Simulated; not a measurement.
# SiOs: a relaxation

Wanted: a converged relaxation for SiOs, and a check of what comes out. The structure is shown as the input types it.

Computed with an electronic-structure code (DFT, r2SCAN, PAW with the program's default frozen-core files, scalar-relativistic; relaxation of cell and atoms, unless a step's input says otherwise).

## 1. The system as given

Symmetry: Pm-3m, No. 221, cubic system. Conventional cell: a = 2.056 Å, b = 2.056 Å, c = 2.056 Å, α = 90.00°, β = 90.00°, γ = 90.00°. Si (site symmetry m-3m) is surrounded by 8 Os at 1.78 Å. Around Os (site symmetry m-3m) lie 8 Si at 1.78 Å.

As a file:

```
CELL_PARAMETERS angstrom
2.05645 0.00000 0.00000
0.00000 2.05645 0.00000
0.00000 0.00000 2.05645
ATOMIC_POSITIONS crystal
Si 0.50000 0.50000 0.50000
Os 0.00000 0.00000 0.00000
```

## 2. Input and run

input.yaml reads:

```yaml
crystal:
  lattice:
    - [2.0564523, 0.0, 0.0]
    - [0.0, 2.0564523, 0.0]
    - [0.0, 0.0, 2.0564523]
  atoms:
    - { symbol: Si, position: [0.5, 0.5, 0.5] }
    - { symbol: Os, position: [0.0, 0.0, 0.0] }
kpoints:
  mp_grid: { grid: [12, 12, 12] }
scf:
  occupations: { method: fermi_dirac, width: 0.1 }
  max_iter: 75
hamiltonian:
  xc: r2scan
  pseudopotentials: { kind: paw }
relax:
  f_tol: 0.002
  max_steps: 80
  cell: {}
output:
  forces: true
  stress: true
  write_density: true
  write_potential: true
  elf: true
  volumetric_format: npy
```

Started as:

```sh
dft run input.yaml --threads 1 --pin off --max-ram 3072MiB --backend cpu --events-out ev --progress --plain --runs-dir out
```

The log of the run:

```text
Engine: dft
Pseudopotentials: kind: paw
Pseudopotential: Si, paw, valence charge 4, recommended cutoff 500 eV (meta_gga), Si.paw
Pseudopotential: Os, paw, valence charge 16, recommended cutoff 500 eV (meta_gga), Os.paw
Functional definition: r2SCAN
  parameter k0 = 0.174
  parameter k1 = 0.065
  parameter a1 = 4.9479
  exchange = r2scan_x(k0 = k0, k1 = k1, a1 = a1)
  correlation = r2scan_c
Crystal: 2 atoms, lattice volume = 8.697 Å³
Basis set: ecut = 500 eV, 251 PW (Γ), exchange–correlation on 60×60×60 points (64 copies of the dense FFT grid, shifted against one another)
Bands: 14, of which v1, the nominal top of the filled ones, is band 10 counted from 1 (9 counted from 0)
Symmetry: 48 space group operations
Space group: Pm-3m (ITA 221), of the structure as read, at distance tolerance 2.1e-5 Å
k-points: 84 of 1728
Non-local potential: Si, projectors of the file, l = 0: 2, l = 1: 2, l = 2: 2
Non-local potential: Os, projectors of the file, l = 0: 3, l = 1: 2, l = 2: 2, l = 3: 1
PAW form: soft (Blöchl's): semilocal exchange-correlation on the pseudo side does not see the compensation charge
PAW frozen core: Si, regenerated for the run's functional (the file was generated under x = pbe(κ = 0.804, μ = 0.2195149727645171), c = pbe(β = 0.06672455060314922))
PAW frozen core: Os, regenerated for the run's functional (the file was generated under x = pbe(κ = 0.804, μ = 0.2195149727645171), c = pbe(β = 0.06672455060314922))
PAW one-centre angular grid: Si, 302 points (default); XC on 160 Gauss nodes
PAW one-centre angular grid: Os, 590 points (default); XC on 160 Gauss nodes
Initial density: superposition of atomic densities (neutral atoms: chi_scale 0, normalization atom), corrected by the library's trained network
Initial wavefunctions: pseudopotential atomic-orbital guess
Functional: x = r2scan, c = r2scan; τ floored in thin density (d = 2e-4 eV/Å³)
SCF iter   1: F=—  HF=-12080.335633 eV  |F-HF|=—  |Δ(HF+E_count)|=         —  Δρ=1.84e0  dr2=2.63e2  dr2_τ=1.49e1  ethr=1.77e-3  ⟨swp⟩=8.7  Hψ=10036  notcnv=0
preconditioner: auto → LDOS  [metal: Δε(μ)=0.057 eV  Ē_g=27.040 eV  σ=0.100 eV  W_gap=0.14  n_scr=6 (ndim 8)  ℏωp=53.4 eV  f_vac=0.111  D(μ)=0.75/eV (n_scr^D=6)  β→1.0]
SCF iter   2: F=—  HF=-11968.615672 eV  |F-HF|=—  |Δ(HF+E_count)|=    1.12e2  Δρ=2.65e-1  dr2=2.27e0  dr2_τ=1.32e1  ethr=1.77e-3  ⟨swp⟩=7.5  Hψ=5991  notcnv=0  defer=16
preconditioner: auto → none  [insulator: Δε(μ)=0.469 eV  Ē_g=23.260 eV  σ=0.100 eV  W_gap=0.67  n_scr=6 (ndim 8)  ℏωp=43.6 eV  f_vac=0.000  D(μ)=0.17/eV (n_scr^D=0)  ε∞_Penn≈4.5  β→0.5]
SCF iter   3: F=—  HF=-11970.702917 eV  |F-HF|=—  |Δ(HF+E_count)|=    2.09e0  Δρ=8.55e-2  dr2=1.45e-1  dr2_τ=4.58e-2  ethr=1.77e-3  ⟨swp⟩=4.3  Hψ=3624  notcnv=0  defer=8
SCF iter   4: F=—  HF=-11970.850258 eV  |F-HF|=—  |Δ(HF+E_count)|=   1.47e-1  Δρ=7.17e-3  dr2=1.54e-3  dr2_τ=1.30e-3  ethr=7.27e-4  ⟨swp⟩=3.3  Hψ=2883  notcnv=0  defer=6
SCF iter   5: F=—  HF=-11970.850542 eV  |F-HF|=—  |Δ(HF+E_count)|=   2.85e-4  Δρ=1.48e-3  dr2=1.44e-4  dr2_τ=2.57e-5  ethr=7.72e-6  ⟨swp⟩=3.2  Hψ=2153  notcnv=0  defer=6
SCF iter   6: F=—  HF=-11970.850493 eV  |F-HF|=—  |Δ(HF+E_count)|=   4.90e-5  Δρ=3.62e-4  dr2=7.19e-6  dr2_τ=1.35e-6  ethr=7.20e-7  ⟨swp⟩=2.5  Hψ=1776  notcnv=0  defer=6
SCF iter   7: F=—  HF=-11970.850499 eV  |F-HF|=—  |Δ(HF+E_count)|=   6.00e-6  Δρ=5.83e-5  dr2=1.89e-7  dr2_τ=2.51e-8  ethr=3.60e-8  ⟨swp⟩=2.9  Hψ=1847  notcnv=0  defer=6
SCF iter   8: F=-11970.850499 eV  HF=-11970.850499 eV  |F-HF|=2.01e-9  |Δ(HF+E_count)|=   3.19e-8  Δρ=5.75e-6  dr2=2.48e-9  dr2_τ=3.03e-10  ethr=5.00e-10  ⟨swp⟩=11.2  Hψ=7708  notcnv=0
SCF 1 converged in 8 iterations: F = -11970.850499 eV  dr2 = 2.48e-9
  Residual-converged pass: ⟨swp⟩=1.0  Hψ=1516  notcnv=0  max |occ|·‖R‖ = 7.1e-9 eV (tolerance 1.0e-8 eV)  dr2=2.48e-9  dr2_τ=3.03e-10  dr2_onsite=1.40e-10  max |Δocc| = 2.1e-10
relax step   1: F+E_penalty+E_count = -11970.85049923 eV  Δ(F+E_penalty+E_count) = +0.000e0 eV  max|allowed force component| = 8.341e-31 eV/Å  Δτ_max = 0.0000 Å  P = +3132.226 GPa  Ω = 8.697 Å³  (8 SCF iters, dr2 threshold 1.00e-7 eV, accepted)
[... from here on, the SCF cycles and remarks between the steps are left out ...]
relax step   2: F+E_penalty+E_count = -11992.18346669 eV  Δ(F+E_penalty+E_count) = -2.133e1 eV  max|allowed force component| = 2.999e-31 eV/Å  Δτ_max = 0.0000 Å  P = +2077.408 GPa  Ω = 10.032 Å³  energy of the carried Pulay correction = -5.446e-3 eV  (7 SCF iters, dr2 threshold 2.00e-7 eV, accepted)
relax step   3: F+E_penalty+E_count = -12007.50750016 eV  Δ(F+E_penalty+E_count) = -1.532e1 eV  max|allowed force component| = 8.217e-32 eV/Å  Δτ_max = 0.0000 Å  P = +1363.525 GPa  Ω = 11.483 Å³  energy of the carried Pulay correction = -1.056e-2 eV  (6 SCF iters, dr2 threshold 2.00e-7 eV, accepted)
relax step   4: F+E_penalty+E_count = -12018.75147111 eV  Δ(F+E_penalty+E_count) = -1.124e1 eV  max|allowed force component| = 4.376e-31 eV/Å  Δτ_max = 0.0000 Å  P = +870.926 GPa  Ω = 13.125 Å³  energy of the carried Pulay correction = -1.554e-2 eV  (6 SCF iters, dr2 threshold 2.00e-7 eV, accepted)
relax step   5: F+E_penalty+E_count = -12026.47186670 eV  Δ(F+E_penalty+E_count) = -7.720e0 eV  max|allowed force component| = 1.356e-31 eV/Å  Δτ_max = 0.0000 Å  P = +536.517 GPa  Ω = 14.918 Å³  energy of the carried Pulay correction = -2.021e-2 eV  (6 SCF iters, dr2 threshold 2.00e-7 eV, accepted)
relax step   6: F+E_penalty+E_count = -12031.51931924 eV  Δ(F+E_penalty+E_count) = -5.047e0 eV  max|allowed force component| = 4.109e-32 eV/Å  Δτ_max = 0.0000 Å  P = +312.324 GPa  Ω = 16.866 Å³  energy of the carried Pulay correction = -2.458e-2 eV  (6 SCF iters, dr2 threshold 2.00e-7 eV, accepted)
relax step  11: F+E_penalty+E_count = -12036.31258257 eV  Δ(F+E_penalty+E_count) = -3.506e-6 eV  max|allowed force component| = 3.081e-32 eV/Å  Δτ_max = 0.0000 Å  P = +0.000 GPa  Ω = 22.930 Å³  energy of the carried Pulay correction = -3.493e-2 eV  (3 SCF iters, dr2 threshold 9.96e-9 eV, accepted)
relax step  12: F+E_penalty+E_count = -12037.13066491 eV  Δ(F+E_penalty+E_count) = -8.181e-1 eV  max|allowed force component| = 1.150e-31 eV/Å  Δτ_max = 0.0000 Å  P = +38.908 GPa  Ω = 22.930 Å³  stress off target by 3.89e1 GPa  SCF on the basis re-selected at this cell (its energy is not comparable with the rows above)  (8 SCF iters)
relax step  13: F+E_penalty+E_count = -12037.35589062 eV  Δ(F+E_penalty+E_count) = -2.252e-1 eV  max|allowed force component| = 6.163e-32 eV/Å  Δτ_max = 0.0000 Å  P = +12.914 GPa  Ω = 24.365 Å³  energy of the carried Pulay correction = -6.381e-4 eV  (6 SCF iters, dr2 threshold 2.00e-7 eV, accepted)
relax step  14: F+E_penalty+E_count = -12037.38029108 eV  Δ(F+E_penalty+E_count) = -2.440e-2 eV  max|allowed force component| = 1.643e-31 eV/Å  Δτ_max = 0.0000 Å  P = -6.403 GPa  Ω = 25.846 Å³  energy of the carried Pulay correction = -1.366e-3 eV  (6 SCF iters, dr2 threshold 2.00e-7 eV, accepted)
relax step  15: F+E_penalty+E_count = -12037.39166262 eV  Δ(F+E_penalty+E_count) = -1.137e-2 eV  max|allowed force component| = 1.315e-31 eV/Å  Δτ_max = 0.0000 Å  P = -0.460 GPa  Ω = 25.336 Å³  energy of the carried Pulay correction = -1.107e-3 eV  (6 SCF iters, dr2 threshold 2.00e-7 eV, accepted)
relax step  16: F+E_penalty+E_count = -12037.39173520 eV  Δ(F+E_penalty+E_count) = -7.258e-5 eV  max|allowed force component| = 4.667e-30 eV/Å  Δτ_max = 0.0000 Å  P = +0.019 GPa  Ω = 25.297 Å³  energy of the carried Pulay correction = -1.088e-3 eV  (3 SCF iters, dr2 threshold 2.00e-7 eV, accepted)
relax step  17: F+E_penalty+E_count = -12037.39287489 eV  Δ(F+E_penalty+E_count) = -1.140e-3 eV  max|allowed force component| = 4.437e-31 eV/Å  Δτ_max = 0.0000 Å  P = +0.024 GPa  Ω = 25.297 Å³  stress off target by 2.38e-2 GPa  SCF on the basis re-selected at this cell (its energy is not comparable with the rows above)  (6 SCF iters)
basis re-selected at this cell: Δ(F+E_penalty+E_count) = -1.140e-3 eV, ΔP = +0.004 GPa vs the last step (what re-selecting the basis moved, of the pressure what is left beyond the Pulay correction that the steps carried, after the strain that the cell walked since its last selection, with what the two solves' SCF thresholds leave and, on support functions, any second-order correction that the steps lacked; it is no measure of the basis error at this ecutwfc). This SCF's stress stands 2.38e-2 GPa from its target on what of the cell is left free (relax.cell.stress_tol is 5.00e-2 GPa) and its largest allowed force component is 4.44e-31 eV/Å (relax.f_tol is 2.00e-3 eV/Å): within both
SCF converged after 6 iterations
Free energy (F): -12037.392875 eV
Harris-Foulkes:  -12037.392875 eV  (|F-HF|=1.82e-12)
Internal energy: -12037.380266 eV  (E = F + TS)
E sigma→0 (E₀):  -12037.386571 eV
Entropy (-TS):   -0.012609 eV (-6.304 meV/atom)
Fermi energy:    20.768399 eV
--- Per-component energies (eV) ---
  E_band       = -106.631288
  E_kinetic    = 613.216702
  E_local      = -1147.619019  (includes V_loc(G=0)·N_el)
  E_nonlocal   = 21.347790
  E_hartree    = 487.679684
  E_xc         = -307.881936
  E_vxc        = -369.759270  (∫ρ·V_xc dr)
  E_paw        = -9559.099994  (= ΣΔE_a)
  E_vpaw       = -220.210308  (= ΣTr[D̂ρ^β])
  E_aug_tail   = -0.000130  (compensation charges beyond the density's cutoff)
  E_vtau       = 21.033734  (kinetic-family band-sum trace: ∫τ·v_τ [+ j·A + Jᵃ·Aᵃ] dr)
  E_ewald      = -2144.561916
  E_core_change = -0.461446  (= ΣΔE_core)
  E_smearing   = -0.012609  (= −TS)
  E_closure    = 0.000000  (closes the sum)
  Σ components = -12037.392875   (vs F -12037.392875, Δ=0.00e0)
--- Forces (eV/Å), atoms counted from 1 ---
  atom   1  Si     0.00000000    -0.00000000     0.00000000
  atom   2  Os    -0.00000000     0.00000000    -0.00000000
  max |Σ_I F_I| component: 7.56e-31 eV/Å
--- Stress (GPa, compression-positive) ---
        0.023755       0.000000       0.000000
        0.000000       0.023755      -0.000000
        0.000000      -0.000000       0.023755
  P = ⅓ Tr σ = 0.0238 GPa (0.238 kbar)
--- Band table (eV; the first three rows and the last of 84) ---
  k-point 0: bands = ["-67.4343", "-26.2060", "-26.2060", "-26.2060", "5.8439", "14.9054", "14.9054", "20.1054", "20.1054", "20.1054", "23.1016", "23.1016", "23.1016", "31.1209"]
  k-point 1: bands = ["-67.4334", "-26.2270", "-26.2042", "-26.2042", "5.9987", "14.9152", "14.9710", "19.6859", "19.6859", "20.1344", "22.6029", "23.6179", "23.6179", "30.6127"]
  k-point 2: bands = ["-67.4310", "-26.2837", "-26.1993", "-26.1993", "6.4537", "14.8231", "15.1579", "18.8831", "18.8831", "20.2151", "21.7194", "24.7178", "24.7178", "29.4412"]
  k-point 83: bands = ["-67.3947", "-26.4347", "-26.4347", "-26.4347", "12.6693", "12.6693", "12.6693", "17.2966", "22.5546", "22.5546", "23.0307", "23.0307", "23.0307", "28.7783"]
--- Relaxed structure (15 steps of the walk, 15 accepted, 2 SCFs on fresh bases) ---
  F+E_penalty+E_count = -12037.39287489 eV   max|allowed force component| = 4.437e-31 eV/Å   (the final SCF, on the basis selected at the relaxed cell)
  cell:  # Å, volume = 25.2970 Å³
    - [2.935551793614255, -2.4545575905810232e-33, -3.0518967998948752e-34]
    - [-2.711348249832654e-33, 2.935551793614255, 2.5679065925163143e-34]
    - [-3.0518967998948752e-34, 2.5679065925163143e-34, 2.935551793614255]
  atoms:
    - { symbol: Si, position: [0.5, 0.5, 0.5] }
    - { symbol: Os, position: [3.1217677557076226e-35, 9.755524236586805e-37, 1.732929219959504e-51] }
```

Wall time 46 s (1 thread of Arm Neoverse V1, shared host); peak memory 0.39 GiB.

## 3. Checking the result

The program finished normally. Convergence says nothing about whether the input makes sense.

The structure was scaled down until the atoms press into each other. The shortest distance in the input is 1.78 Å, between atoms 1 (Si) and 2 (Os).

Fix: restore the intended size.

## 4. A check with that setting changed

Besides the cure, the input differs in scf.max_iter.

input.yaml, as its differences from that of step 2:

```diff
@@ -2,5 +2,5 @@
   lattice:
-    - [2.0564523, 0.0, 0.0]
-    - [0.0, 2.0564523, 0.0]
-    - [0.0, 0.0, 2.0564523]
+    - [2.937789, 0.0, 0.0]
+    - [0.0, 2.937789, 0.0]
+    - [0.0, 0.0, 2.937789]
   atoms:
@@ -12,3 +12,2 @@
   occupations: { method: fermi_dirac, width: 0.1 }
-  max_iter: 75
 hamiltonian:
```

Started as:

```sh
dft run input.yaml --threads 1 --pin off --max-ram 3072MiB --backend cpu --events-out ev --progress --plain --runs-dir out
```

The main lines of its log:

```text
[...]
Basis set: ecut = 500 eV, 619 PW (Γ), exchange–correlation on 96×96×96 points (64 copies of the dense FFT grid, shifted against one another)
[...]
k-points: 84 of 1728
[...]
SCF iter   1: F=—  HF=-12037.351900 eV  |F-HF|=—  |Δ(HF+E_count)|=         —  Δρ=8.54e-3  dr2=9.25e-3  dr2_τ=5.13e-2  ethr=1.77e-3  ⟨swp⟩=5.1  Hψ=6315  notcnv=0
preconditioner: auto → none  [metal: Δε(μ)=0.028 eV  Ē_g=9.985 eV  σ=0.100 eV  W_gap=0.07  n_scr=6 (ndim 8)  ℏωp=25.5 eV  f_vac=0.000  D(μ)=0.39/eV (n_scr^D=0)  sad-step TF]
SCF iter   2: F=—  HF=-12037.392022 eV  |F-HF|=—  |Δ(HF+E_count)|=   4.01e-2  Δρ=5.47e-3  dr2=3.34e-3  dr2_τ=2.76e-4  ethr=4.63e-5  ⟨swp⟩=2.0  Hψ=2686  notcnv=0
[...]
relax step   1: F+E_penalty+E_count = -12037.39275103 eV  Δ(F+E_penalty+E_count) = +0.000e0 eV  max|allowed force component| = 2.958e-31 eV/Å  Δτ_max = 0.0000 Å  P = -0.691 GPa  Ω = 25.355 Å³  (6 SCF iters, dr2 threshold 1.00e-7 eV, accepted)
[...]
relax step   2: F+E_penalty+E_count = -12037.39287880 eV  Δ(F+E_penalty+E_count) = -1.278e-4 eV  max|allowed force component| = 5.916e-31 eV/Å  Δτ_max = 0.0000 Å  P = +0.326 GPa  Ω = 25.273 Å³  energy of the carried Pulay correction = +3.333e-5 eV  (4 SCF iter
[...]
relax step   3: F+E_penalty+E_count = -12037.39289461 eV  Δ(F+E_penalty+E_count) = -1.581e-5 eV  max|allowed force component| = 1.452e-30 eV/Å  Δτ_max = 0.0000 Å  P = -0.002 GPa  Ω = 25.299 Å³  energy of the carried Pulay correction = +2.265e-5 eV  (3 SCF iter
[...]
SCF iter   4: F=—  HF=-12037.392874 eV  |F-HF|=—  |Δ(HF+E_count)|=  3.82e-10  Δρ=4.89e-7  dr2=2.02e-11  dr2_τ=6.79e-12  ethr=1.00e-12  ⟨swp⟩=4.5  Hψ=5781  notcnv=0
SCF iter   5: F=-12037.392874 eV  HF=-12037.392874 eV  |F-HF|=5.46e-12  |Δ(HF+E_count)|=  2.00e-11  Δρ=7.68e-8  dr2=5.46e-13  dr2_τ=8.75e-14  ethr=1.00e-12  ⟨swp⟩=5.0  Hψ=4533  notcnv=0
[...]
relax step   4: F+E_penalty+E_count = -12037.39287418 eV  Δ(F+E_penalty+E_count) = +2.043e-5 eV  max|allowed force component| = 1.561e-31 eV/Å  Δτ_max = 0.0000 Å  P = -0.003 GPa  Ω = 25.299 Å³  stress off target by 2.57e-3 GPa  SCF on the basis re-selected at 
[...]
SCF converged after 5 iterations
Free energy (F): -12037.392874 eV
[...]
E sigma→0 (E₀):  -12037.386568 eV
[...]
Fermi energy:    20.766268 eV
[...]
  P = ⅓ Tr σ = -0.0026 GPa (-0.026 kbar)
[...]
--- Relaxed structure (3 steps of the walk, 3 accepted, 1 SCFs on fresh bases) ---
[...]
```

Wall time 18 s (1 thread of Arm Neoverse V1, shared host); peak memory 0.39 GiB.

Density in a lattice plane of the grid's cell (edges 2.94 and 2.94 Å, at 0.500 of the third edge), which holds Si.

Ten even steps from ' ' (0.06 e/Å³) to '@' (0.40 e/Å³):
```
%%%%%%%%######******++++++++++******######%%%%%%
%%%%%%%%%%########**************########%%%%%%%%
%%%%%%%%%%%%%%%%%%##############%%%%%%%%%%%%%%%%
######%%%%%%%%@@@@@@%%%%%%%%%%@@@@@@%%%%%%%%####
########%%@@@@@@@@@@@@%%%%%%@@@@@@@@@@@@%%######
****####%%@@@@@@@@%%%%##**##%%%%@@@@@@@@%%####**
******##%%@@@@@@%%##**======**##%%@@@@@@%%##****
++++**##%%@@@@%%##++--::..::--++##%%@@@@%%##**++
++++**####%%%%##++--..      ..--++##%%%%####**++
++++**####%%%%##++--..      ..--++##%%%%####**++
++++**####%%%%##++--..      ..--++##%%%%####**++
++++**##%%@@@@%%##++--::..::--++##%%@@@@%%##**++
******##%%@@@@@@%%##**======**##%%@@@@@@%%##****
****####%%@@@@@@@@%%%%##**##%%%%@@@@@@@@%%####**
########%%@@@@@@@@@@@@%%%%%%@@@@@@@@@@@@%%######
######%%%%%%%%@@@@@@%%%%%%%%%%@@@@@@%%%%%%%%####
%%%%%%%%%%%%%%%%%%##############%%%%%%%%%%%%%%%%
%%%%%%%%%%########**************########%%%%%%%%
%%%%%%%%######******++++++++++******######%%%%%%
%%%%%%%%######****++++++++++++++****######%%%%%%
```
Columns run along the first of these edges and rows up along the second, over one cell in 24 and 20 even steps from the bottom left corner. Atoms in the plane (fractional): Si at (0.50, 0.50).

ELF in the same plane.

Ten even steps from '0' (0.17) to '9' (0.59):
```
445555444333233344455554
455555555544444555555555
455567777665556677776555
455678899876667899887655
445679999865556899997654
345689998643234689998654
334678986420002468987643
234577753100000135777543
223566531013331013566532
223566530014541003566532
223566531013331013566532
234577753100000135777543
334678986420002468987643
345689998643234689998654
445679999865556899997654
455678899876667899887655
455567777665556677776555
455555555544444555555555
445555444333233344455554
444444433322222333444444
```
Columns run along the first of these edges and rows up along the second, over one cell in 24 and 20 even steps from the bottom left corner. Atoms in the plane (fractional): Si at (0.50, 0.50).

Both are smooth fields of the valence electrons: close to the nuclei they are not physical.

The highest ELF values outside the cores: 0.65 on the Si–Os line, 0.8 Å from Si.

```tsv
run	ending	energy change	pressure (GPa)	gap (eV)	force (eV/Å)	cycles	time
first try	converged	0.0 meV/atom	0.0	0.00	0.00	100	46 s
second try	converged	0	0.0	0.00	0.00	18	18 s
```

## 5. Summary of results

| quantity | value |
| --- | --- |
| first try | converged |
| setting under test | structure |
| second try | converged |
| energy (zero set by the potentials) | -12037.3929 eV |
| pressure | 0.00 GPa |
| gap on the mesh | none (metal on this mesh) |
| largest force | 0.000 eV/Å |

In words: Both runs end at the same energy: the doubtful setting did not spoil the result here, but it cost 100 cycles against 18. The reference leaves spin out although Os can carry a moment, so its state need not be the lowest.
